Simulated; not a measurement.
A plane-wave DFT run (scalar-relativistic PAW potentials unless the input names others): input and command.

```yaml
crystal:
  lattice:
    - [7.7621949439, 0.0, -6.3938253771]
    - [-3.881097472, -6.7222580106, -6.3938253771]
    - [-3.881097472, 6.7222580106, -6.3938253771]
  atoms:
    - { symbol: Ga, position: [0.1712858935, 0.3286338142, 0.0029163209] }
    - { symbol: Ga, position: [0.3412062136, 0.4981250225, 0.6663203187] }
    - { symbol: Ga, position: [0.0029163209, 0.1712858935, 0.3286338142] }
    - { symbol: Ga, position: [0.8325875132, 0.4967349366, 0.1687936858] }
    - { symbol: Ga, position: [0.4967349366, 0.1687936858, 0.8325875132] }
    - { symbol: Ga, position: [0.6663203187, 0.3412062136, 0.4981250225] }
    - { symbol: Ga, position: [0.3286338142, 0.0029163209, 0.1712858935] }
    - { symbol: Ga, position: [0.0230020421, 0.6402387902, 0.8314459161] }
    - { symbol: Ga, position: [0.1687936858, 0.8325875132, 0.4967349366] }
    - { symbol: Ga, position: [0.6402387902, 0.8314459161, 0.0230020421] }
    - { symbol: Ga, position: [0.8314459161, 0.0230020421, 0.6402387902] }
    - { symbol: Ga, position: [0.4981250225, 0.6663203187, 0.3412062136] }
    - { symbol: Ga, position: [0.8389203826, 0.1696956814, 0.0033308893], spin: 0.1 }
    - { symbol: Ga, position: [0.0063954483, 0.3358437588, 0.6680185309] }
    - { symbol: Ga, position: [0.6680185309, 0.0063954483, 0.3358437588] }
    - { symbol: Ga, position: [0.501119401, 0.3352607909, 0.1696804567] }
    - { symbol: Ga, position: [0.1696956814, 0.0033308893, 0.8389203826], spin: 0.1 }
    - { symbol: Ga, position: [0.3352607909, 0.1696804567, 0.501119401] }
    - { symbol: Ga, position: [0.0033308893, 0.8389203826, 0.1696956814], spin: 0.1 }
    - { symbol: Ga, position: [0.6706596907, 0.5019013308, 0.8377351448] }
    - { symbol: Ga, position: [0.8377351448, 0.6706596907, 0.5019013308] }
    - { symbol: Ga, position: [0.3358437588, 0.6680185309, 0.0063954483] }
    - { symbol: Ga, position: [0.5019013308, 0.8377351448, 0.6706596907] }
    - { symbol: Ga, position: [0.1696804567, 0.501119401, 0.3352607909] }
    - { symbol: P, position: [0.0444186623, 0.210528989, 0.8760379401], spin: 0.1 }
    - { symbol: P, position: [0.2128310942, 0.3778023239, 0.5433195481] }
    - { symbol: P, position: [0.8760379401, 0.0444186623, 0.210528989], spin: 0.1 }
    - { symbol: P, position: [0.7091229186, 0.3751045041, 0.0439585049] }
    - { symbol: P, position: [0.3751045041, 0.0439585049, 0.7091229186] }
    - { symbol: P, position: [0.5433195481, 0.2128310942, 0.3778023239] }
    - { symbol: P, position: [0.210528989, 0.8760379401, 0.0444186623], spin: 0.1 }
    - { symbol: P, position: [0.8783536852, 0.5413291676, 0.7092392407] }
    - { symbol: P, position: [0.0439585049, 0.7091229186, 0.3751045041] }
    - { symbol: P, position: [0.5413291676, 0.7092392407, 0.8783536852] }
    - { symbol: P, position: [0.7092392407, 0.8783536852, 0.5413291676] }
    - { symbol: P, position: [0.3778023239, 0.5433195481, 0.2128310942] }
    - { symbol: P, position: [0.0456684367, 0.3800120759, 0.2069630578] }
    - { symbol: P, position: [0.2270315212, 0.5322852357, 0.8803822819] }
    - { symbol: P, position: [0.8803822819, 0.2270315212, 0.5322852357] }
    - { symbol: P, position: [0.7107640101, 0.549568706, 0.3760549615] }
    - { symbol: P, position: [0.3800120759, 0.2069630578, 0.0456684367] }
    - { symbol: P, position: [0.549568706, 0.3760549615, 0.7107640101] }
    - { symbol: P, position: [0.2069630578, 0.0456684367, 0.3800120759] }
    - { symbol: P, position: [0.878656803, 0.7169241541, 0.0411665414], spin: 0.1 }
    - { symbol: P, position: [0.0411665414, 0.878656803, 0.7169241541], spin: 0.1 }
    - { symbol: P, position: [0.5322852357, 0.8803822819, 0.2270315212] }
    - { symbol: P, position: [0.7169241541, 0.0411665414, 0.878656803], spin: 0.1 }
    - { symbol: P, position: [0.3760549615, 0.7107640101, 0.549568706] }
    - { symbol: P, position: [0.8410998536, 0.8410998536, 0.8410998536], spin: 0.1 }
  host:
    lattice:
      - [3.881097472, 0.0, 0.0]
      - [-1.940548736, 3.3611290053, 0.0]
      - [0.0, 0.0, 6.3938253771]
    atoms:
      - { symbol: Ga, position: [0.6666666667, 0.3333333333, 0.4999503391] }
      - { symbol: Ga, position: [0.3333333333, 0.6666666667, -4.96609e-05] }
      - { symbol: P, position: [0.6666666667, 0.3333333333, 0.8740496609] }
      - { symbol: P, position: [0.3333333333, 0.6666666667, 0.3740496609] }
total_charge: 2
basis:
  ecutwfc: 420
  xc_grid: 2
kpoints:
  mp_grid: { grid: [2, 2, 2], shift: [0.5, 0.5, 0.5] }
hamiltonian:
  xc: pbe
scf:
  occupations: { method: gaussian, width: 0.01 }
  algorithm: density_mixing
  mixing: { preconditioner: resta }
output:
  forces: true
  eigenvalues: true
magnetization:
  spin_polarized: true
```

```bash
dft run input.yaml --threads 4 --pin off --max-ram 10240MiB --backend cpu --events-out ev --progress --plain --runs-dir out
```

Abridged log:
```
Pseudopotentials: kind: paw
Pseudopotential: Ga, paw, valence charge 13, recommended cutoff 420 eV (normal)
Pseudopotential: P, paw, valence charge 5, recommended cutoff 420 eV (normal)
Functional definition: PBE
Crystal: 49 atoms, lattice volume = 1000.879 Å³
Basis set: ecut = 420 eV, 19509 PW (Γ), exchange–correlation on 144×144×144 points (8 copies of the dense FFT grid, shifted against one another)
Bands: 267, of which v1, the nominal top of the filled ones, is band 218 counted from 1 (217 counted from 0)
Symmetry: 3 space group operations
Space group: R3 (ITA 146), of the structure as read, at distance tolerance 1.0e-4 Å
Magnetic group: BNS 146.10 (UNI 1240), of the structure as read, at distance tolerance 1.0e-4 Å
k-points: 2 of 8 (time reversal used)
Initial density: superposition of atomic densities (chi_scale 0.1, normalization cell)
Starting moments: Σ|m| = 1 μB on 10 of 49 sites
Initial wavefunctions: pseudopotential atomic-orbital guess
Functional: x = pbe(κ = 0.804, μ = 0.21951497), c = pbe(β = 0.06672455)
SCF iter   1: F=—  HF=-109721.291828 eV  |F-HF|=—  |Δ(HF+E_count)|=         —  Δρ=2.43e-2 (↑2.34e-2 ↓2.43e-2) dr2=2.12e1  dr2_m=7.17e-2  M=0.500 μB ∫|m|=0.534 μB  β_m=0.30  ethr=3.10e-3  ⟨swp⟩=7.5  Hψ=4382  notcnv=0  defer=2
spin=Collinear: Resta preconditioning applied to the charge; magnetization (m = ρ↑ − ρ↓) channel mixes plain (no charge-response kernel on spin).
SCF iter   2: F=—  HF=-109718.081437 eV  |F-HF|=—  |Δ(HF+E_count)|=    3.21e0  Δρ=1.74e-2 (↑1.68e-2 ↓1.74e-2) dr2=1.02e1  dr2_m=3.68e-2  M=0.522 μB ∫|m|=0.549 μB  β_m=0.30  ethr=3.10e-3  ⟨swp⟩=1.2  Hψ=1233  notcnv=0  defer=142
SCF iter   3: F=—  HF=-109715.744285 eV  |F-HF|=—  |Δ(HF+E_count)|=    2.34e0  Δρ=4.40e-3 (↑4.40e-3 ↓4.34e-3) dr2=7.73e-1  dr2_m=2.75e-2  M=0.902 μB ∫|m|=0.915 μB  β_m=0.30  ethr=2.35e-3  ⟨swp⟩=3.5  Hψ=1330  notcnv=0  defer=170
SCF iter   4: F=—  HF=-109715.716762 eV  |F-HF|=—  |Δ(HF+E_count)|=   2.75e-2  Δρ=2.13e-3 (↑2.13e-3 ↓1.88e-3) dr2=9.88e-2  dr2_m=1.83e-2  M=1.000 μB ∫|m|=1.017 μB  β_m=0.30  ethr=1.78e-4  ⟨swp⟩=3.5  Hψ=1506  notcnv=0  defer=168
SCF iter   5: F=—  HF=-109715.749056 eV  |F-HF|=—  |Δ(HF+E_count)|=   3.23e-2  Δρ=1.52e-3 (↑1.52e-3 ↓1.33e-3) dr2=3.37e-2  dr2_m=1.03e-2  M=1.000 μB ∫|m|=1.026 μB  β_m=0.30  ethr=2.27e-5  ⟨swp⟩=2.5  Hψ=1416  notcnv=0  defer=168
SCF iter   6: F=—  HF=-109715.779747 eV  |F-HF|=—  |Δ(HF+E_count)|=   3.07e-2  Δρ=9.30e-4 (↑9.30e-4 ↓8.91e-4) dr2=7.11e-3  dr2_m=5.80e-3  M=1.000 μB ∫|m|=1.034 μB  β_m=0.30  ethr=7.74e-6  ⟨swp⟩=4.0  Hψ=1834  notcnv=0  defer=168
SCF iter   7: F=—  HF=-109715.791355 eV  |F-HF|=—  |Δ(HF+E_count)|=   1.16e-2  Δρ=6.32e-4 (↑6.32e-4 ↓5.99e-4) dr2=1.19e-3  dr2_m=3.32e-3  M=1.000 μB ∫|m|=1.041 μB  β_m=0.30  ethr=1.64e-6  ⟨swp⟩=2.5  Hψ=1802  notcnv=0  defer=168
Mixer restart at iter 7: flushing history
spin-set hold released at iteration 7 (site moments contracting): the magnetisation degrees of freedom join the quasi-Newton model from the next iteration; the mixer history was flushed
   ...
  atom   1  Ga     0.00053284    -0.00073905     0.00060668
  atom   2  Ga    -0.00027639     0.00074239     0.00054670
  atom   3  Ga    -0.00090646    -0.00009193     0.00060668
  atom   4  Ga     0.00128262     0.00035941     0.00081792
  atom   5  Ga    -0.00095256     0.00093108     0.00081792
  atom   6  Ga     0.00078112    -0.00013184     0.00054670
  atom   7  Ga     0.00037361     0.00083098     0.00060668
  atom   8  Ga     0.00122341     0.00032014     0.00000596
  atom   9  Ga    -0.00033005    -0.00129048     0.00081792
  atom  10  Ga    -0.00088895     0.00089943     0.00000596
  atom  11  Ga    -0.00033445    -0.00121957     0.00000596
  atom  12  Ga    -0.00050473    -0.00061055     0.00054670
  atom  13  Ga     0.00353025     0.00204116    -0.00342741
  atom  14  Ga     0.00260711     0.00081356    -0.00347316
  atom  15  Ga    -0.00059899    -0.00266460    -0.00347316
  atom  16  Ga    -0.00475334     0.00256693     0.00076663
  atom  17  Ga    -0.00353282     0.00203671    -0.00342741
  atom  18  Ga     0.00015364    -0.00539998     0.00076663
  atom  19  Ga     0.00000257    -0.00407787    -0.00342741
  atom  20  Ga    -0.00011290    -0.00287514     0.00316127
  atom  21  Ga    -0.00243350     0.00153535     0.00316127
  atom  22  Ga    -0.00200812     0.00185105    -0.00347316
  atom  23  Ga     0.00254640     0.00133980     0.00316127
  atom  24  Ga     0.00459970     0.00283304     0.00076663
  atom  25  P     -0.00210390    -0.00164278    -0.00073792
  atom  26  P     -0.00246785    -0.00128476     0.00011806
  atom  27  P     -0.00037074     0.00264342    -0.00073792
  atom  28  P      0.00027917    -0.00168686     0.00277113
  atom  29  P      0.00132128     0.00108520     0.00277113
  atom  30  P      0.00012129     0.00277960     0.00011806
  atom  31  P      0.00247464    -0.00100064    -0.00073792
  atom  32  P     -0.00220950    -0.00170749     0.00060907
  atom  33  P     -0.00160045     0.00060166     0.00277113
  atom  34  P      0.00258348    -0.00105974     0.00060907
  atom  35  P     -0.00037398     0.00276723     0.00060907
  atom  36  P      0.00234656    -0.00149484     0.00011806
  atom  37  P     -0.00204875    -0.00038104    -0.00114929
  atom  38  P      0.00036671     0.00054406     0.00052266
  atom  39  P      0.00028782    -0.00058960     0.00052266
  atom  40  P      0.00174077    -0.00082748    -0.00239711
  atom  41  P      0.00135437    -0.00158375    -0.00114929
  atom  42  P     -0.00015376     0.00192129    -0.00239711
  atom  43  P      0.00069439     0.00196479    -0.00114929
  atom  44  P     -0.00089217     0.00378345     0.00239781
  atom  45  P      0.00372265    -0.00111908     0.00239781
  atom  46  P     -0.00065452     0.00004555     0.00052266
  atom  47  P     -0.00283048    -0.00266437     0.00239781
  atom  48  P     -0.00158701    -0.00109381    -0.00239711
  atom  49  P      0.00000000     0.00000000    -0.00343256
```

Apart from outputs, empty bands and the relaxation, which only the reference makes, the input differs from a reference run on usual settings in scf.algorithm: not typed → "density_mixing"; scf.mixing.preconditioner: not typed → "resta". The reference, at the same geometry, ended its own course with largest force 0.005 eV/Å, gap on the mesh 0.21 eV. This run converged in 14 SCF iterations with an energy at zero smearing within 0.01 meV/atom of the reference's, largest force 0.005 eV/Å, gap on the mesh 0.21 eV.

It took 61 s on 4 threads of Oxide Virtual Turin-like Processor (Zen 5), on a shared host, peak memory 4.7 GiB.